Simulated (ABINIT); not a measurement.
CuI:

```
I Cu
1.0
     4.09020    0.00000    0.00000
     0.00000    4.09020    0.00000
     0.00000    0.00000    6.55146
I Cu
2 2
Direct
  0.00000 0.50000 0.74303
  0.50000 0.00000 0.25697
  0.00000 0.00000 0.00000
  0.50000 0.50000 0.00000
```

Measurements of this composition are mostly on another form, of space group No. 216.

| Item | Value |
| --- | --- |
| Program | ABINIT 10.8.3 (patched build) |
| Task | single point |
| Functional | PBE |
| Potentials or basis | JTH PAW PBE v2.0 |
| Cutoff | 707 eV |
| k mesh | 7 × 7 × 4 |
| Occupations | fermi-dirac, width 0.05 eV |
| Spin | no spin polarisation |

On this cell: pressure 1.7 GPa; largest force 0.253 eV/Å; band gap on the k mesh 1.58 eV, direct.

The same run follows on a disturbed copy (atoms moved at random, drawn with an rms of 0.05 Å):

```
CELL_PARAMETERS angstrom
4.09020 0.00000 0.00000
0.00000 4.09020 0.00000
0.00000 0.00000 6.55146
ATOMIC_POSITIONS crystal
I 0.00001 0.50492 0.74861
I 0.50959 0.00354 0.26260
Cu 0.99713 0.00996 0.00266
Cu 0.50532 0.49484 0.99710
```

Task: What changes?

Result: The energy moves by +2.5 meV/atom; pressure 1.8 GPa; largest force 0.433 eV/Å; band gap on the k mesh 1.58 eV, direct.

Forces in eV/Å, atoms in the order of the input:
```
I    0.110  0.076 -0.412
I   -0.133 -0.067  0.132
Cu   0.094 -0.044  0.092
Cu  -0.071  0.035  0.188
```

Stress tensor (GPa, compression positive):
```
 1.84  0.00 -0.56
 0.00  1.48 -0.35
-0.56 -0.35  2.07
```

Caveats: spin-orbit coupling is left out, which moves the levels of the heavy elements; this functional lacks dispersion, which binds the layers, so the pressure and a relaxed spacing across them are unreliable (some runs).

Cost: of two timed runs behind this (PBE single point; inputs of 4 atoms), the shorter needed 3.5 min of wall time and the longer 13 min, on one thread of Arm Neoverse V1. Launch command: `abinit run.abi > log 2>&1`. The hosts were shared with other jobs.
